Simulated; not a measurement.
Run this with the program's Python interface and show what comes out.

The script, `pbclf.py`:
```python
# -*- coding: utf-8 -*-
import dft
import numpy as np

WIDTH_EV = 0.1
FUNCTIONAL = "LDA"
CUTOFF_EV = 460
MESH = (6, 6, 4)

VECTORS = np.array([
    [4.106, 0.0, 0.0],
    [0.0, 4.106, 0.0],
    [0.0, 0.0, 7.23],
])
SITES = [
    ("Pb", (0.0, 0.5, 0.2)),
    ("Pb", (0.5, 0.0, 0.8)),
    ("Cl", (0.0, 0.5, 0.65)),
    ("Cl", (0.5, 0.0, 0.35)),
    ("F", (0.0, 0.0, 0.0)),
    ("F", (0.5, 0.5, 0.0)),
]


def build(cell):
    crystal = dft.Crystal(lattice=dft.Lattice.of(cell))
    for symbol, position in SITES:
        crystal = crystal.atom(symbol, position)
    return crystal

def solve(crystal):
    return (
        crystal.calculation()
        .occupations(dft.OccupationsMethod.FERMI_DIRAC, width=WIDTH_EV)
        .functional(FUNCTIONAL)
        .basis(CUTOFF_EV, grid_basis="typed")
        .kpoints(*MESH)
        .density()
        .run(threads=1)
    )


whole = solve(build(VECTORS))
difference = whole.density().channels[0].density_e_per_ang3.copy()
binding = whole.report["free_energy_ev"]
for element in ["Pb", "Cl", "F"]:
    part = dft.Crystal(lattice=dft.Lattice.of(VECTORS))
    for symbol, position in SITES:
        if symbol == element:
            part = part.atom(symbol, position)
    alone = solve(part)
    difference -= alone.density().channels[0].density_e_per_ang3
    binding -= alone.report["free_energy_ev"]
    print(f"{element} sublattice: {alone.report['n_electrons']:g} electrons, {alone.report['n_iterations']} iterations")

voxel = abs(np.linalg.det(VECTORS)) / difference.size
print(f"energy of the crystal less its unpolarised sublattices: {binding / len(SITES):.4f} eV/atom")
print(f"net charge of the difference {difference.sum() * voxel:.5f} e, charge rearranged {0.5 * np.abs(difference).sum() * voxel:.3f} e")
print(f"extremes {difference.min():.4f} and {difference.max():.4f} e/A^3")
for (symbol, position) in SITES:
    index = tuple(int(round(p * n)) % n for p, n in zip(position, difference.shape))
    print(f"  change of the pseudo-density at the grid point nearest {symbol}: {difference[index]:+.4f} e/A^3")
profile = difference.mean(axis=(0, 1))
print("planar mean along the third vector:", np.round(profile[:: max(len(profile) // 12, 1)], 4))
```

Running `python pbclf.py` prints:
```text
Pb sublattice: 28 electrons, 6 iterations
Cl sublattice: 14 electrons, 8 iterations
F sublattice: 14 electrons, 8 iterations
energy of the crystal less its unpolarised sublattices: -3.3062 eV/atom
net charge of the difference -0.00000 e, charge rearranged 1.177 e
extremes -0.2293 and 0.2862 e/A^3
  change of the pseudo-density at the grid point nearest Pb: -0.0884 e/A^3
  change of the pseudo-density at the grid point nearest Pb: -0.0884 e/A^3
  change of the pseudo-density at the grid point nearest Cl: -0.0342 e/A^3
  change of the pseudo-density at the grid point nearest Cl: -0.0342 e/A^3
  change of the pseudo-density at the grid point nearest F: +0.0895 e/A^3
  change of the pseudo-density at the grid point nearest F: +0.0895 e/A^3
planar mean along the third vector: [ 0.0295  0.0004 -0.0129 -0.0064  0.0043 -0.0005  0.003   0.0033  0.0015
  0.0018  0.0022 -0.0129 -0.0076  0.0089]
```

Spin-orbit coupling, which matters for elements this heavy, is left out. Grid values close to the nuclei reflect the PAW or pseudopotential construction, not the all-electron fields. The starting cell is as deposited in a crystallographic database; the results hold for this polymorph, which needn't be the stable one. Charge moved counts every rearrangement, bonding and polarisation too, and is no transfer between atoms; the bare sublattices are artificial references. Values near the nuclei depend on the potentials. Hardware and time: 12 s on 1 thread of Arm Neoverse V2, on a shared host, peak memory 0.47 GiB.
